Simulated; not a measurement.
The system is MnPt.

```xyz
2
Lattice="2.8300 0.0000 0.0000 0.0000 2.8300 0.0000 0.0000 0.0000 3.6600" Properties=species:S:1:pos:R:3 pbc="T T T"
Pt    1.4150    1.4150    1.8300
Mn    0.0000    0.0000    0.0000
```

Base run:

```yaml
Program: an electronic-structure code
Functional: PBEsol
Potentials_or_basis: built-in PAW
Cutoff: "420 eV (not typed: the program's choice for these potentials)"
k_mesh: 8 × 8 × 6
Occupations: fermi-dirac, width 0.05 eV
Spin: collinear spin, ferromagnetic start
Starting_moments: "[0.0, 1.0] μB"
Fixed_moment: 1 μB
```

Its results: pressure -26.1 GPa; site moments Pt -0.13; Mn +1.14 μB.

**Question.** After a change of settings the same cell gave: pressure -15.3 GPa; site moments Pt +0.10; Mn +2.88 μB. Which change was it?
A. fixed moment from 1 μB to 3 μB; moments at the start from [0.0, 1.0] to [0.0, 3.0]
B. fixed moment from 1 μB to 5 μB; moments at the start from [0.0, 1.0] to [0.0, 5.0]
C. fixed moment from 1 μB to 2 μB; moments at the start from [0.0, 1.0] to [0.0, 2.0]
D. fixed moment from 1 μB to 4 μB; moments at the start from [0.0, 1.0] to [0.0, 4.0]

**Answer.** A.

Caveats: the total moment is fixed, so each spin has its own Fermi level; the PAW data sets come from PBE, with cores solved anew for the run's functional, which leaves a small shift of forces and pressure; the thresholds are loose for stress.

Time and hardware: 7 timed runs behind this (PBEsol single point; inputs of 2 atoms) took 3.3 to 4.4 s of wall time each (median 3.8 s), on 2 threads of Arm Neoverse V1. Launch command: `dft run input.yaml --threads 2 --pin off --max-ram 5632MiB --backend cpu --events-out ev --progress --plain --runs-dir out`. The hosts were shared with other jobs. The program was a development build.
